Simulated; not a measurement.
# BH6N: gradients and densities at the nuclei, part 2 of 2

What field gradients would nuclear probes meet in BH6N? The gradients are computed first, then checked by further runs. The cell is a computed entry of the Materials Project. Planned: a single point, then r2SCAN.

DFT, PBE, plane-wave PAW, default files, scalar-relativistic, as far as a step names no other. The steps go on from the part before.

### Step 3. Functional r2SCAN

input.yaml reads:

```yaml
crystal:
  lattice:
    - [4.511786, 0.0, 0.0]
    - [0.0, 5.503327, 0.0]
    - [-0.175718, 0.0, 4.698122]
  atoms:
    - { symbol: B, position: [0.844066, 0.121996, 0.160034] }
    - { symbol: B, position: [0.155934, 0.621996, 0.839966] }
    - { symbol: H, position: [0.765808, 0.365439, 0.527956] }
    - { symbol: H, position: [0.234192, 0.865439, 0.472044] }
    - { symbol: H, position: [0.477742, 0.355489, 0.298868] }
    - { symbol: H, position: [0.522258, 0.855489, 0.701132] }
    - { symbol: H, position: [0.774135, 0.511937, 0.224089] }
    - { symbol: H, position: [0.225865, 0.011937, 0.775911] }
    - { symbol: H, position: [0.775731, 0.134492, 0.90762] }
    - { symbol: H, position: [0.224269, 0.634492, 0.09238] }
    - { symbol: H, position: [0.112498, 0.130054, 0.19109] }
    - { symbol: H, position: [0.887502, 0.630054, 0.80891] }
    - { symbol: H, position: [0.745623, 0.936612, 0.262727] }
    - { symbol: H, position: [0.254377, 0.436612, 0.737273] }
    - { symbol: "N", position: [0.706349, 0.352321, 0.314474] }
    - { symbol: "N", position: [0.293651, 0.852321, 0.685526] }
kpoints:
  mp_grid: { grid: [7, 6, 7] }
scf:
  occupations: { method: fermi_dirac, width: 0.05 }
hamiltonian:
  xc: r2scan
  pseudopotentials: { kind: paw }
output:
  forces: true
  stress: true
  populations: true
  efg:
    quadrupole_moments_barn: { B: 0.04059, H: 0.00285783, "N": 0.02044 }
    contact_densities: true
```

Started as:

```
> dft run input.yaml --threads 1 --pin off --max-ram 2560MiB --backend cpu --events-out ev --progress --plain --runs-dir out
```

What it wrote:

```text
Warning: RAYON_NUM_THREADS=1 ignored (pool sized by the plan → 1); use --threads N
Engine: dft, x86_64-unknown-linux-gnu
Pseudopotentials: kind: paw
Pseudopotential: B, paw, valence charge 3, recommended cutoff 500 eV (meta_gga), B.paw
Pseudopotential: H, paw, valence charge 1, recommended cutoff 500 eV (meta_gga), H.paw
Pseudopotential: N, paw, valence charge 5, recommended cutoff 500 eV (meta_gga), N.paw
Functional definition: r2SCAN
  parameter k0 = 0.174
  parameter k1 = 0.065
  parameter a1 = 4.9479
  exchange = r2scan_x(k0 = k0, k1 = k1, a1 = a1)
  correlation = r2scan_c
Crystal: 16 atoms, lattice volume = 116.654 Å³
Basis set: ecut = 500 eV, 2971 PW (Γ), exchange–correlation on 144×180×144 points (64 copies of the dense FFT grid, shifted against one another)
Bands: 30, of which v1, the nominal top of the filled ones, is band 14 counted from 1 (13 counted from 0)
Symmetry: 2 space group operations
Space group: P21 (ITA 4), of the structure as read, at distance tolerance 4.9e-5 Å
k-points: 100 of 294 (time reversal used)
Non-local potential: B, projectors of the file, l = 0: 2, l = 1: 2, l = 2: 1
Non-local potential: H, projectors of the file, l = 0: 2, l = 1: 1
Non-local potential: N, projectors of the file, l = 0: 2, l = 1: 2, l = 2: 1
PAW form: soft (Blöchl's): semilocal exchange-correlation on the pseudo side does not see the compensation charge
PAW frozen core: B, regenerated for the run's functional (the file was generated under x = pbe(κ = 0.804, μ = 0.2195149727645171), c = pbe(β = 0.06672455060314922))
PAW frozen core: N, regenerated for the run's functional (the file was generated under x = pbe(κ = 0.804, μ = 0.2195149727645171), c = pbe(β = 0.06672455060314922))
PAW one-centre angular grid: B, 302 points (default); XC on 160 Gauss nodes
PAW one-centre angular grid: H, 302 points (default); XC on 160 Gauss nodes
PAW one-centre angular grid: N, 302 points (default); XC on 160 Gauss nodes
Initial density: superposition of atomic densities (neutral atoms: chi_scale 0, normalization atom), corrected by the library's trained network
Initial wavefunctions: pseudopotential atomic-orbital guess
Functional: x = r2scan, c = r2scan; τ floored in thin density (d = 2e-4 eV/Å³)
SCF iter   1: F=—  HF=-1278.946318 eV  |F-HF|=—  |Δ(HF+E_count)|=         —  Δρ=5.30e-3  dr2=2.62e-2  dr2_τ=7.51e-1  ethr=1.77e-3  ⟨swp⟩=6.5  Hψ=16047  notcnv=0  defer=198
preconditioner: auto → Resta (q_TF=auto, 2.151 Å⁻¹)  ε∞=2.1  [insulator: Δε(μ)=6.352 eV  Ē_g=17.122 eV  σ=0.050 eV  W_gap=1.00  n_scr=18 (ndim 8)  ℏωp=18.2 eV  f_vac=0.000  D(μ)=0.00/eV (n_scr^D=0)  ε∞_Penn≈2.1]
SCF iter   2: F=—  HF=-1278.694293 eV  |F-HF|=—  |Δ(HF+E_count)|=   2.52e-1  Δρ=3.28e-3  dr2=7.22e-3  dr2_τ=2.80e-4  ethr=9.34e-5  ⟨swp⟩=2.1  Hψ=5850  notcnv=0  defer=972
SCF iter   3: F=—  HF=-1278.691081 eV  |F-HF|=—  |Δ(HF+E_count)|=   3.21e-3  Δρ=8.02e-4  dr2=6.75e-4  dr2_τ=7.92e-5  ethr=2.58e-5  ⟨swp⟩=2.9  Hψ=3879  notcnv=0  defer=972
SCF iter   4: F=—  HF=-1278.690942 eV  |F-HF|=—  |Δ(HF+E_count)|=   1.39e-4  Δρ=1.80e-4  dr2=2.59e-5  dr2_τ=4.52e-6  ethr=2.41e-6  ⟨swp⟩=2.2  Hψ=3244  notcnv=0  defer=972
SCF iter   5: F=—  HF=-1278.690957 eV  |F-HF|=—  |Δ(HF+E_count)|=   1.48e-5  Δρ=7.13e-5  dr2=6.18e-6  dr2_τ=8.40e-7  ethr=9.26e-8  ⟨swp⟩=2.0  Hψ=3428  notcnv=0  defer=972
SCF iter   6: F=—  HF=-1278.690957 eV  |F-HF|=—  |Δ(HF+E_count)|=   6.58e-7  Δρ=1.76e-5  dr2=2.14e-7  dr2_τ=1.57e-8  ethr=2.21e-8  ⟨swp⟩=2.2  Hψ=3389  notcnv=0  defer=972
SCF iter   7: F=-1278.690958 eV  HF=-1278.690958 eV  |F-HF|=5.68e-10  |Δ(HF+E_count)|=   2.72e-7  Δρ=1.81e-6  dr2=4.80e-9  dr2_τ=1.69e-10  ethr=3.57e-10  ⟨swp⟩=11.4  Hψ=18289  notcnv=0
SCF 1 converged in 7 iterations: F = -1278.690958 eV  dr2 = 4.80e-9
SCF converged after 7 iterations
Free energy (F): -1278.690958 eV
Harris-Foulkes:  -1278.690958 eV  (|F-HF|=5.68e-10)
Internal energy: -1278.690958 eV  (E = F + TS)
E sigma→0 (E₀):  -1278.690958 eV
Fermi energy:    1.482894 eV
--- Per-component energies (eV) ---
  E_band       = -212.860174
  E_kinetic    = 530.521496
  E_local      = -1140.050198  (includes V_loc(G=0)·N_el)
  E_nonlocal   = 133.092660
  E_hartree    = 350.470712
  E_xc         = -289.748052
  E_vxc        = -404.666311  (∫ρ·V_xc dr)
  E_paw        = -426.227049  (= ΣΔE_a)
  E_vpaw       = -55.716190  (= ΣTr[D̂ρ^β])
  E_aug_tail   = -0.005517  (compensation charges beyond the density's cutoff)
  E_vtau       = 23.022209  (kinetic-family band-sum trace: ∫τ·v_τ [+ j·A + Jᵃ·Aᵃ] dr)
  E_ewald      = -436.648997
  E_core_change = -0.096013  (= ΣΔE_core)
  E_smearing   = -0.000000  (= −TS)
  E_closure    = 0.000000  (closes the sum)
  Σ components = -1278.690958   (vs F -1278.690958, Δ=0.00e0)
--- Forces (eV/Å), atoms counted from 1 ---
  atom   1  B     -0.10606367    -0.06750231    -0.00154872
  atom   2  B      0.10606367    -0.06750231     0.00154872
  atom   3  H     -0.04785684    -0.09228620    -0.42448233
  atom   4  H      0.04785684    -0.09228620     0.42448233
  atom   5  H      0.48227952    -0.07298810    -0.03458491
  atom   6  H     -0.48227952    -0.07298810     0.03458491
  atom   7  H     -0.01777383    -0.26505796     0.02703563
  atom   8  H      0.01777383    -0.26505796    -0.02703563
  atom   9  H     -0.01776021     0.02282095     0.04105741
  atom  10  H      0.01776021     0.02282095    -0.04105741
  atom  11  H      0.02547747     0.05396522     0.06783342
  atom  12  H     -0.02547747     0.05396522    -0.06783342
  atom  13  H     -0.00197355     0.11675450     0.04629519
  atom  14  H      0.00197355     0.11675450    -0.04629519
  atom  15  N     -0.26270540     0.30434463     0.24175723
  atom  16  N      0.26270540     0.30434463    -0.24175723
  max |Σ_I F_I| component: 1.01e-4 eV/Å
--- Stress (GPa, compression-positive) ---
       -1.118611       0.000000      -0.081633
        0.000000      -0.642072       0.000000
       -0.081632       0.000000      -1.566204
  P = ⅓ Tr σ = -1.1090 GPa (-11.090 kbar)
--- PAW observables at the nuclei: V_zz in 10²¹ V/m², potentials from the cell's mean, atoms counted from 1 ---
  atom   1  B  V_zz =    +1.564192   η = 0.0537   by run symmetry: allowed   C_q = +1.5352 MHz
            electrostatic potential = -317.852144 V   contact ρ = 484.626170 e/Å³
  atom   2  B  V_zz =    +1.564192   η = 0.0537   by run symmetry: allowed   C_q = +1.5352 MHz
            electrostatic potential = -317.852144 V   contact ρ = 484.626170 e/Å³
  atom   3  H  V_zz =    +3.034392   η = 0.0237   by run symmetry: allowed   C_q = +0.2097 MHz
            electrostatic potential = -32.662016 V   contact ρ = 3.014512 e/Å³
  atom   4  H  V_zz =    +3.034392   η = 0.0237   by run symmetry: allowed   C_q = +0.2097 MHz
            electrostatic potential = -32.662016 V   contact ρ = 3.014512 e/Å³
  atom   5  H  V_zz =    +3.086302   η = 0.0244   by run symmetry: allowed   C_q = +0.2133 MHz
            electrostatic potential = -32.651632 V   contact ρ = 3.026328 e/Å³
  atom   6  H  V_zz =    +3.086302   η = 0.0244   by run symmetry: allowed   C_q = +0.2133 MHz
            electrostatic potential = -32.651632 V   contact ρ = 3.026328 e/Å³
  atom   7  H  V_zz =    +3.147691   η = 0.0348   by run symmetry: allowed   C_q = +0.2175 MHz
            electrostatic potential = -32.701152 V   contact ρ = 3.041208 e/Å³
  atom   8  H  V_zz =    +3.147691   η = 0.0348   by run symmetry: allowed   C_q = +0.2175 MHz
            electrostatic potential = -32.701152 V   contact ρ = 3.041208 e/Å³
  atom   9  H  V_zz =    +1.862760   η = 0.0593   by run symmetry: allowed   C_q = +0.1287 MHz
            electrostatic potential = -37.503816 V   contact ρ = 3.200721 e/Å³
  atom  10  H  V_zz =    +1.862760   η = 0.0593   by run symmetry: allowed   C_q = +0.1287 MHz
            electrostatic potential = -37.503816 V   contact ρ = 3.200721 e/Å³
  atom  11  H  V_zz =    +1.861261   η = 0.0614   by run symmetry: allowed   C_q = +0.1286 MHz
            electrostatic potential = -37.429333 V   contact ρ = 3.209061 e/Å³
  atom  12  H  V_zz =    +1.861261   η = 0.0614   by run symmetry: allowed   C_q = +0.1286 MHz
            electrostatic potential = -37.429333 V   contact ρ = 3.209061 e/Å³
  atom  13  H  V_zz =    +1.833440   η = 0.0759   by run symmetry: allowed   C_q = +0.1267 MHz
            electrostatic potential = -37.517816 V   contact ρ = 3.178039 e/Å³
  atom  14  H  V_zz =    +1.833440   η = 0.0759   by run symmetry: allowed   C_q = +0.1267 MHz
            electrostatic potential = -37.517816 V   contact ρ = 3.178039 e/Å³
  atom  15  N  V_zz =    -2.830660   η = 0.0632   by run symmetry: allowed   C_q = -1.3990 MHz
            electrostatic potential = -504.401317 V   contact ρ = 1407.933363 e/Å³
  atom  16  N  V_zz =    -2.830660   η = 0.0632   by run symmetry: allowed   C_q = -1.3990 MHz
            electrostatic potential = -504.401317 V   contact ρ = 1407.933363 e/Å³
--- Band table (eV; the first three rows and the last of 100) ---
  k-point 0: bands = ["-19.2219", "-19.0381", "-8.5896", "-8.4094", "-8.1664", "-8.0068", "-7.9540", "-7.8801", "-5.4329", "-4.0207", "-2.9994", "-2.9501", "-1.8624", "-1.7949", "5.0439", "6.5027", "6.8119", "6.8804", "7.5548", "8.4307", "8.6909", "9.3220", "9.5504", "9.9758", "11.0885", "11.1198", "11.7651", "12.0501", "12.8233", "13.2195"]
  k-point 1: bands = ["-19.2119", "-19.0415", "-8.6889", "-8.4754", "-8.1681", "-8.0458", "-7.9035", "-7.7935", "-5.3408", "-4.0541", "-2.9641", "-2.9172", "-1.9280", "-1.8295", "4.9914", "6.4578", "6.5804", "7.4740", "7.7755", "8.1725", "8.5578", "9.3585", "9.6476", "9.9987", "11.0009", "11.3671", "11.8468", "12.0503", "12.6363", "13.3678"]
  k-point 2: bands = ["-19.1871", "-19.0515", "-8.9698", "-8.4151", "-8.1498", "-8.0617", "-7.9143", "-7.7317", "-5.0737", "-4.1680", "-2.9020", "-2.8093", "-2.1038", "-1.9160", "5.0322", "6.2968", "6.8278", "7.5679", "7.9765", "8.2925", "8.6446", "9.2557", "9.4976", "10.1470", "11.0605", "11.3186", "11.5645", "12.4739", "13.1904", "13.5229"]
  k-point 99: bands = ["-19.0993", "-19.0993", "-8.9196", "-8.9196", "-8.1094", "-8.1094", "-7.8318", "-7.8318", "-4.4619", "-4.4619", "-2.6201", "-2.6201", "-2.1630", "-2.1630", "6.0390", "6.0390", "6.7804", "6.7804", "7.6212", "7.6212", "8.8630", "8.8630", "9.9669", "9.9669", "11.3442", "11.3442", "13.1290", "13.1290", "13.9424", "13.9424"]
--- Löwdin populations: 16 sites ---
  site symbol       q [e]
     0      B      3.3499
     1      B      3.3499
     2      H      0.6603
     3      H      0.6603
     4      H      0.6622
     5      H      0.6622
     6      H      0.6562
     7      H      0.6562
     8      H      1.0345
     9      H      1.0345
    10      H      1.0359
    11      H      1.0359
    12      H      1.0320
    13      H      1.0320
    14      N      5.4275
    15      N      5.4275
  spilling = 0.010095 (of n_electrons = 28.000000)
```

It took 85 s on 1 thread of AMD EPYC 7R43 (Zen 3), shared host; peak memory 0.9 GiB.

The run ends with gap on the mesh 6.51 eV, largest force 0.489 eV/Å, pressure -1.1 GPa.

Beside the values of step 2 (V_zz in 10²¹ V/m²):

```
site   atoms  V_zz, PBE  V_zz, r2SCAN  η, PBE  η, r2SCAN
   B    1, 2       1.58          1.56    0.06       0.05
  H3    3, 4       3.10          3.03    0.02       0.02
  H5    5, 6       3.15          3.09    0.02       0.02
  H7    7, 8       3.21          3.15    0.03       0.03
  H9   9, 10       1.87          1.86    0.06       0.06
 H11  11, 12       1.87          1.86    0.06       0.06
 H13  13, 14       1.84          1.83    0.07       0.08
   N  15, 16      -2.64         -2.83    0.07       0.06
```

The sizes of the gradients above 0.15 moved by 1.4 % in the median, 7 % at the site that moves most (small gradients counted from 0.15; N, -2.64 to -2.83). The cutoff follows the datasets, from 420 to 500 eV.

### Step 4. Simulated spectra, from step 2

²H (I = 1, Q = 2.858 mb) in zero field: pure quadrupole lines, for atoms at rest. Strengths are squared matrix elements for a powder, against the strongest line of the same site.

```
site  count  line (MHz)  strength
  H3      2       0.002      1.00
  H3      2       0.160      1.00
  H3      2       0.162      1.00
  H5      2       0.002      1.00
  H5      2       0.162      1.00
  H5      2       0.165      1.00
  H7      2       0.004      1.00
  H7      2       0.165      1.00
  H7      2       0.168      1.00
  H9      2       0.004      1.00
  H9      2       0.095      1.00
  H9      2       0.099      1.00
 H11      2       0.004      1.00
 H11      2       0.095      1.00
 H11      2       0.099      1.00
 H13      2       0.005      1.00
 H13      2       0.093      1.00
 H13      2       0.097      1.00
```

### Step 5. What came out

The summary covers parts 1 to 2.

```
                                 quantity                                                                                                        value
                           state (step 2)                                          gap on the mesh 6.02 eV, largest force 0.172 eV/Å, pressure 1.1 GPa
         V_zz by site, step 2 (10²¹ V/m²)                                      B 1.58, H3 3.10, H5 3.15, H7 3.21, H9 1.87, H11 1.87, H13 1.84, N -2.64
              largest C_Q in size, step 2                                                                                           1.55 MHz, ¹¹B at B
step 3 (functional r2SCAN) against step 2  1.4 % in the median, 7 % at the site that moves most (small gradients counted from 0.15; N, -2.64 to -2.83)
```

In words: The largest gradient sits at H7 (1 N at 1.03 Å). The atoms are not relaxed at this level (largest force 0.17 eV/Å). Going from PBE to r2SCAN moves the gradients by up to 7 % at the worst site (1.4 % in the median). The highest ²H quadrupole line lies at 0.168 MHz, too low for direct NQR; such couplings are read from NMR line shapes. The lattice is static: at room temperature NH₃ may turn and average the couplings of its hydrogen.

The gaps are Kohn-Sham values of a semilocal functional, not quasiparticle or optical gaps. Such gaps usually fall short of the measured ones.
